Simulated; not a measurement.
# Does relaxation matter for the field gradients of CdSe with phosphorus replacing Se?

Start: a supercell of CdSe (wurtzite type, P6_3mc) built from a structure deposited in the COD (the entry's cell lengths or inner coordinates differ somewhat from later room-temperature determinations), with all atoms left at the host's positions.

Space group P3m1 (No. 156); a = 8.6000, c = 14.0400 Å, γ = 120.00°.

```csv
site,Wyckoff,site symmetry,x,y,z
Cd1,1a,3m.,0.0000,0.0000,0.0000
Cd2,1a,3m.,0.0000,0.0000,0.5000
Cd3,3d,.m.,0.0000,0.5000,0.0000
Cd4,3d,.m.,0.0000,0.5000,0.5000
Cd9,3d,.m.,0.1667,0.8333,0.2500
Cd10,3d,.m.,0.1667,0.8333,0.7500
Cd15,1c,3m.,0.6667,0.3333,0.2500
Cd16,1c,3m.,0.6667,0.3333,0.7500
P,1a,3m.,0.0000,0.0000,0.1925
Se18,1a,3m.,0.0000,0.0000,0.6925
Se19,3d,.m.,0.0000,0.5000,0.1925
Se20,3d,.m.,0.0000,0.5000,0.6925
Se25,3d,.m.,0.1667,0.8333,0.4425
Se26,3d,.m.,0.1667,0.8333,0.9425
Se31,1c,3m.,0.6667,0.3333,0.4425
Se32,1c,3m.,0.6667,0.3333,0.9425
```

One atom of each set is listed.

All values are calculated (DFT, PBE, plane waves and PAW, scalar-relativistic, 420 eV cutoff, Γ-centred 3×3×2 k-points, Fermi–Dirac smearing 0.01 eV, cell charge -1), not measured.

The largest force at the start is 1.5 eV/Å. Relaxing the ions at fixed cell moves them by 0.222 Å at most (atom 1, Cd) and 0.079 Å rms.

```csv
site,moved (Å),first shell before,first shell after,V_zz before (10²¹ V/m²),η before
Cd1,0.222,"3 Se at 2.61 Å, 1 P at 2.70 Å","1 P at 2.47 Å, 3 Se at 2.68 Å",-2.52,0.00
Cd3,0.082,4 Se at 2.61–2.70 Å,4 Se at 2.63–2.66 Å,2.35,0.13
Cd4,0.015,4 Se at 2.61–2.70 Å,4 Se at 2.63–2.65 Å,3.57,0.12
Cd9,0.157,"3 Se at 2.61–2.70 Å, 1 P at 2.61 Å","1 P at 2.46 Å, 3 Se at 2.66–2.69 Å",5.69,0.99
Cd10,0.036,4 Se at 2.61–2.70 Å,4 Se at 2.62–2.64 Å,2.06,0.01
Cd16,0.097,4 Se at 2.61–2.70 Å,4 Se at 2.62–2.64 Å,2.68,0.00
P,0.015,4 Cd at 2.61–2.70 Å,4 Cd at 2.46–2.47 Å,-0.007,0.00
Se18,0.050,4 Cd at 2.61–2.70 Å,4 Cd at 2.64–2.66 Å,-2.34,0.00
Se19,0.046,4 Cd at 2.61–2.70 Å,4 Cd at 2.63–2.66 Å,-3.33,0.32
Se20,0.044,4 Cd at 2.61–2.70 Å,4 Cd at 2.64–2.65 Å,-2.45,0.12
Se25,0.043,4 Cd at 2.61–2.70 Å,4 Cd at 2.63–2.69 Å,-4.38,0.12
Se26,0.048,4 Cd at 2.61–2.70 Å,4 Cd at 2.62–2.68 Å,-2.53,0.37
Se32,0.019,4 Cd at 2.61–2.70 Å,4 Cd at 2.62–2.66 Å,-0.96,0.00
```

Task: What are V_zz and η after the relaxation?

Result: 

| site | V_zz after | η after | change of V_zz |
| --- | --- | --- | --- |
| Cd1 | -10.57 | 0.00 | -8.05 |
| Cd3 | -1.55 | 0.99 | -3.90 |
| Cd4 | 1.20 | 0.17 | -2.37 |
| Cd9 | -10.42 | 0.15 | – |
| Cd10 | -0.84 | 0.10 | -2.90 |
| Cd16 | -1.55 | 0.00 | -4.23 |
| P | 0.63 | 0.00 | +0.63 |
| Se18 | -0.77 | 0.00 | +1.57 |
| Se19 | 2.59 | 0.96 | – |
| Se20 | 0.25 | 0.19 | – |
| Se25 | -2.96 | 0.20 | +1.42 |
| Se26 | -2.72 | 0.89 | -0.19 |
| Se32 | 1.95 | 0.00 | +2.91 |

The largest change of V_zz along a kept axis is on Cd1, from -2.52 to -10.57. On Se26, Cd3 V_xx and V_yy change places (or their axes turn by over 50°), so the two values of η hide a larger change. V_zz changes sign on Cd16 (same axis), Cd3 (axis turned by 15°), Cd10 (same axis), Se32 (same axis). On Cd9, Se19, Se20 the largest principal value lies along another axis in the second run, so the two V_zz can't be compared directly. The table leaves out 3 of the 16 sites, with |V_zz| up to 4.27; their tensors move by 1.82 at most along any direction. The statements above cover all sites. The electronic state changes along with the positions (a gap opens), so the changes aren't those of geometry alone. The host's own positions weren't relaxed first, so part of the change far from the defect can be the host's relaxation.

The defect repeats with the cell of 32 atoms, so it feels its images: sites between two images don't show the values beside a lone defect, and zeros or small values of η there can come from the images' arrangement. Cd and Se carry a gradient in the pure host already, so the values there aren't the defect's effect alone. A uniform background compensates the cell's charge.
Before: The run isn't spin-polarised, and a state with spin may lie lower. The defect cell has no gap above 0.1 eV on its mesh, so the values can hang on the smearing and the k-mesh. Without spin–orbit coupling (the program notes it for Cd) the gradients can shift by some per cent, and by up to a factor of two as the program warns. The neighbours have not yet relaxed around the defect (largest force 1.5 eV/Å), and relaxing can change the values around it severalfold.
After: The relaxation keeps the site symmetry 3m of the start, so the impurity can move only along its axis; a start off the site could end lower. Without spin–orbit coupling (the program notes it for Cd) the gradients can shift by some per cent, and by up to a factor of two as the program warns. With a gap of 0.4 eV on this mesh, small gradients can still move by 0.1 × 10²¹ V/m² or more as the k-mesh gets denser.

Of two timed runs behind this (inputs of 32 atoms), the shorter needed 96 s of wall time and the longer 4.2 min, on 4 threads of Arm Neoverse V2. Launch command: `dft run input.yaml --threads 4 --pin off --max-ram 8192MiB --backend cpu --events-out ev --progress --plain --runs-dir out`. The machines were shared, so the times are rough. The program was a development build.
